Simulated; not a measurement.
Ag₂HgI₄ (started from an entry of an open crystallographic database), relaxed with r2SCAN. The symmetry is I-4 (No. 82, tetragonal); conventional cell a = 6.427 Å, c = 12.948 Å, 38.20 Å³ an atom. Around Ag lie 4 I at 2.85 Å; around Hg lie 4 I at 2.84 Å; around I lie 1 Hg at 2.84 Å and 2 Ag at 2.85 Å.

```cif
data_structure
_symmetry_space_group_name_H-M 'P 1'
_symmetry_Int_Tables_number 1
_cell_length_a 7.9098
_cell_length_b 7.9098
_cell_length_c 7.9098
_cell_angle_alpha 132.057
_cell_angle_beta 132.057
_cell_angle_gamma 70.139
_cell_volume 267.43
loop_
_atom_site_label
_atom_site_type_symbol
_atom_site_fract_x
_atom_site_fract_y
_atom_site_fract_z
_atom_site_occupancy
Ag1 Ag 0.50000 0.50000 0.00000 1
Ag2 Ag 0.75000 0.25000 0.50000 1
Hg1 Hg 0.00000 0.00000 0.00000 1
I1 I 0.36739 0.39548 0.49940 1
I2 I 0.60452 0.10393 0.97192 1
I3 I 0.89607 0.86799 0.50060 1
I4 I 0.13201 0.63261 0.02808 1
```

The questions ask for values computed with a plane-wave code on this geometry. No magnetic order and no zero-point or thermal motion.

Given (6×6×6 mesh): The PBE gap is direct at Γ: 1.24 eV.

Problem. Estimate the gap with PBE+SOC on 6×6×6.

Solution. PBE+SOC gives a direct gap of 1.00 eV at Γ. The gap differs by -0.24 eV from PBE's.

Problem. How does the gap change from PBE to HSE06 (4×4×4)?

Solution. With HSE06 the gap is 2.22 eV and direct, at Γ. The gap differs by +0.98 eV from PBE's.

Problem. How does the gap change from PBE to PBE0 (4×4×4)?

Solution. PBE0 gives a direct gap of 2.88 eV at Γ. The gap differs by +1.64 eV from PBE's.

Only the levels marked +SOC include spin-orbit coupling.

Cost: 6 timed runs behind this (inputs of 7 atoms) took 12 s to 3.7 min of wall time each (median 2.1 min), on 2 threads of AMD EPYC 7R13 (Zen 3), plus one NVIDIA H100 GPU for 3 of the runs. Of these: PBE band structure, 54 s on 2 threads; HSE06 single point, 1.9 min on one NVIDIA H100 GPU, with 2 threads; PBE0 single point, 2.3 min on one NVIDIA H100 GPU, with 2 threads; r2SCAN relaxation, 3.7 min on 2 threads. This isn't a like-for-like benchmark. The hosts were shared with other jobs. The program was a development build.
